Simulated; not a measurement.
# How far is PAW off for Hf₂Au?

```yaml
crystal:
  lattice:
    - [-1.61545, 1.61545, 5.74482]
    - [1.61545, -1.61545, 5.74482]
    - [1.61545, 1.61545, -5.74482]
  atoms:
    - { symbol: Hf, position: [0.34000, 0.34000, 0.00000] }
    - { symbol: Hf, position: [0.66000, 0.66000, 0.00000] }
    - { symbol: Au, position: [0.00000, 0.00000, 0.00000] }
```

Atom numbers follow the list: Hf1, Hf2, Au3.

The cell is COD entry 1510176, as deposited and not checked against the literature; nothing was relaxed. The listed cell was then made from it by scaling, straining or moving an atom.

Spin polarisation is left out, and whether a magnetic state lies lower isn't shown here.

Spin–orbit coupling is left out, though it moves levels of the heavy atoms by tenths of an eV or more.

All numbers are computed: DFT, PBEsol, PAW with the program's default frozen-core files, scalar-relativistic; DFT, PBEsol, all-electron LAPW, scalar-relativistic.

For PAW: a Γ-centred 14×14×14 k mesh, Fermi–Dirac smearing of 0.05 eV, cutoff 420 eV, no spin polarisation; the PAW files were made with PBE, and the program remakes their frozen cores for this functional. LAPW targets a basis error of 0.5 meV/atom. The runs share mesh, smearing and spin set-up. Plane-wave (PAW) pressures include the program's estimate of the Pulay term.

Stress and pressure are positive in compression.

```json
{"quantity": "pressure (GPa)", "PAW": "-1.07", "LAPW": "-1.05"}
{"quantity": "stress xx (GPa)", "PAW": "-1.24", "LAPW": "-1.23"}
{"quantity": "stress zz (GPa)", "PAW": "-0.71", "LAPW": "-0.69"}
{"quantity": "force on Hf1, z (eV/Å)", "PAW": "-0.383", "LAPW": "-0.380"}
```

PAW's pressure differs from the LAPW value by about 0.01 GPa or less.

Time and hardware: of two timed runs behind this (inputs of 3 atoms), the shorter took 47 s of wall time and the longer 6.8 min, on one thread of Arm Neoverse V2. Launch command: `dft run input.yaml --threads 1 --pin off --max-ram 4096MiB --backend cpu --events-out ev --progress --plain --runs-dir out`. The hosts were shared, so the times are rough. The program was a development build.
